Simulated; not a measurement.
**HgF from a semilocal functional to hybrids**

Space group I4/mmm (No. 139). a = 3.647 Å, b = 3.647 Å, c = 10.979 Å, α = 90.00°, β = 90.00°, γ = 90.00°
```tsv
atom	site	symmetry	x	y	z
Hg	4e	4mm	0.0000	0.0000	0.1156
F	4e	4mm	0.0000	0.0000	0.3133
```

All runs: unnamed code, plane waves and PAW, scalar-relativistic (no spin–orbit coupling), 6×6×6 k-mesh, Gaussian smearing of 0.05 eV, no spin polarisation. Semilocal reference PBE: gap 1.46 eV, pressure 3.8 GPa. The hybrids carry no U.

(1) Order these functionals by the gap that they give, smallest first.
A. HSE06-type hybrid with a screening parameter of 0.4 Å⁻¹
B. HSE06
C. LC-wPBE
D. r2SCAN0-type hybrid with an exact-exchange fraction taken as 1/ε∞
E. PBE0-type hybrid with an exact-exchange fraction taken as 1/ε∞
F. PBE0-type hybrid with an exact-exchange fraction of 0.1
G. HSE06-type hybrid with an exact-exchange fraction of 0.15

(2) What are the full results?

Answers

(1) A (1.77 eV), G (1.82 eV), F (1.95 eV), B (2.08 eV), E (2.51 eV), D (2.80 eV), C (6.67 eV).

(2) 
```csv
functional,gap,pressure (GPa),stress xx / yy / zz (GPa),cutoff (eV),core-seconds
HSE06-type hybrid with a screening parameter of 0.4 Å⁻¹,1.77 eV,1.8,2.5 / 2.5 / 0.4,420,130
HSE06-type hybrid with an exact-exchange fraction of 0.15,1.82 eV,2.4,2.9 / 2.9 / 1.3,420,130
PBE0-type hybrid with an exact-exchange fraction of 0.1,1.95 eV,2.7,3.1 / 3.1 / 2.0,420,120
HSE06,2.08 eV,1.6,2.4 / 2.4 / -0.2,420,130
PBE0-type hybrid with an exact-exchange fraction taken as 1/ε∞,2.51 eV,1.8,2.4 / 2.4 / 0.4,420,290
r2SCAN0-type hybrid with an exact-exchange fraction taken as 1/ε∞,2.80 eV,-0.9,0.0 / 0.0 / -2.7,500,800
LC-wPBE,6.67 eV,-0.3,1.1 / 1.1 / -3.0,420,180
```

In the PBE0 form the gap grows almost linearly with the exact-exchange fraction, by 0.51 eV for each tenth. The dielectric-dependent PBE0 form takes the fraction 0.205 = 1/ε∞, that is ε∞ = 4.9. On shared hosts the hybrid runs at the reference's cutoff took roughly 23 to 53 times the core time of the semilocal one on the same mesh, with some more bands.

Caveats: core times come from shared hosts and scatter; functionals with much or all of the long-range exchange (Hartree–Fock, LC-wPBE, CAM-B3LYP) overshoot the gaps of most solids, bar the widest; gaps are read on a coarse mesh; stress loosely converged.

Hardware for the timed runs behind this: 4 threads of Arm Neoverse V1. The machines were shared with other jobs. The program was a development build.
